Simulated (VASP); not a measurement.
A run of VASP 6.6.1 is set up as follows.

Contents of INCAR:

```
SYSTEM = TaSeS
PREC = Accurate
ENCUT = 600
EDIFF = 1E-6
ISMEAR = 0
SIGMA = 0.05
LREAL = .FALSE.
LASPH = .TRUE.
NELM = 60
ALGO = Normal
ISIF = 3
LWAVE = .FALSE.
LCHARG = .FALSE.
METAGGA = SCAN
LMIXTAU = .TRUE.
IBRION = 2
NSW = 40
EDIFFG = -0.005
```

The input KPOINTS:

```
regular mesh
0
G
  9 9 4
  0 0 0
```

Contents of POSCAR:

```
TaSeS
1.0
    3.4333277683      0.0000000000      0.0000000000
   -1.7166638842      2.9733490669      0.0000000000
    0.0000000000      0.0000000000      6.3999500000
Ta Se S
1 1 1
Direct
    0.0000000000      0.0000000000      0.0105970000
    0.6666666667      0.3333333333      0.7439080000
    0.3333333333      0.6666666667      0.2454950000
```

Potentials or basis: VASP PAW PBE potentials, release 64 (Ta_pv, Se, S).

Run with:

```console
$ cat potpaw_PBE.64/Ta_pv/POTCAR potpaw_PBE.64/Se/POTCAR potpaw_PBE.64/S/POTCAR > POTCAR
$ mpirun -np 1 vasp_std > vasp.out
```

Task: What does it give for the space group after relaxing (to 0.05 Å)?

Result: P3m1 (No. 156).

Task: Estimate the relaxed cell.

Result: a = 3.421 Å, b = 3.421 Å, c = 6.320 Å, α = 90.00°, β = 90.00°, γ = 120.00°.

Task: Estimate the band gap on the k mesh.

Result: None (metal or under the smearing width).

Task: Estimate the relaxed volume.

Result: 21.35 Å³/atom.

Final structure:
```xyz
3
Lattice="3.4209 0.0000 0.0000 -1.7104 2.9626 0.0000 0.0000 0.0000 6.3201" Properties=species:S:1:pos:R:3 pbc="T T T"
Ta   -1.7104    2.9626    0.0671
Se    1.7104    0.9875    4.7147
S     0.0000    1.9751    1.5383
```

Caveat: the PAW data sets were made with another functional, which shifts forces and pressure a little. Spin-orbit coupling is left out, which matters for the levels of Ta.

Time and hardware: the SCAN cell relaxation behind this (3 atoms in its input) took 19 min of wall time on one MPI rank of Intel Xeon Platinum 8488C (Sapphire Rapids). The host was shared with other jobs.
